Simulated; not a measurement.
Runs of the program on TaC. Symmetry: Fm-3m, No. 225, cubic system. The conventional cell has a = 4.446 Å, b = 4.446 Å, c = 4.446 Å, α = 90.00°, β = 90.00°, γ = 90.00°. Ta (site symmetry m-3m) is surrounded by 6 C at 2.22 Å. Around C (site symmetry m-3m) lie 6 Ta at 2.22 Å.

```csv
task,level,potentials or basis,spin,U,cell,k mesh,cutoff (eV),smearing,atoms under strain,hubbard projectors,double counting,other keys,mesh quality,gap on the mesh (eV),pressure (GPa)
projected density of states,r2SCAN+rVV10,built-in PAW,off,-,as given,10 × 10 × 10,500,methfessel-paxton 0.1 eV,-,-,-,-,not flagged,none,1.8
elastic constants,BLYP+D3(BJ),JTH PAW,off,-,volume scaled by 0.96,9 × 9 × 9,1290,gaussian 0.05 eV,relaxed,-,-,-,not flagged,none,15.6
electron localisation function,r2SCAN+D3(BJ)+U,built-in PAW,"SOC, no magnetisation",Ta d U = 6.2 eV,as given,10 × 10 × 10,500,methfessel-paxton 0.1 eV,-,atomic,fll,-,not flagged,none,(a)
single point,LC-wPBE+D3(BJ)-ATM,built-in PAW,off,-,as given,6 × 6 × 6,420,fermi-dirac 0.1 eV,-,-,-,scf.mixing.preconditioner = ldos,coarse,none,-15.1
```

Q: Estimate the missing entries.

A: (a) -14.1.

Caveats: some runs use coarse meshes; pairwise dispersion overbinds metals, which lowers pressure and volume; the PAW data sets come from PBE, with cores solved anew for the run's functional, which leaves a small shift of forces and pressure (some runs); the cell is more than 3 GPa from zero pressure, which shifts response properties (some runs); elastic constants of metals need much finer meshes, so these are rough (some runs); U without spin polarisation on a metal has little footing (some runs); the U is typed as a test and isn't derived for this compound (some runs); the dispersion damping was fitted for another functional or another form of the correction (some runs).

A k mesh can miss the band edges, and rows without SOC leave out spin-orbit coupling on Ta.

A gap of «none» marks a metal or a gap under the smearing width.

Runs at the PBE level aren't shown here.

Time and hardware: 4 timed runs behind this (inputs of 2 atoms) took 2.6 to 11 s of wall time each, on one thread of AMD EPYC 9B45 (Zen 5). Of these: BLYP+D3(BJ) elastic-constant run, 9.9 s. Launch command: `dft run input.yaml --threads 1 --pin off --max-ram 2560MiB --backend cpu --events-out ev --progress --plain --runs-dir out`. The hosts were shared with other jobs. The program was a development build.
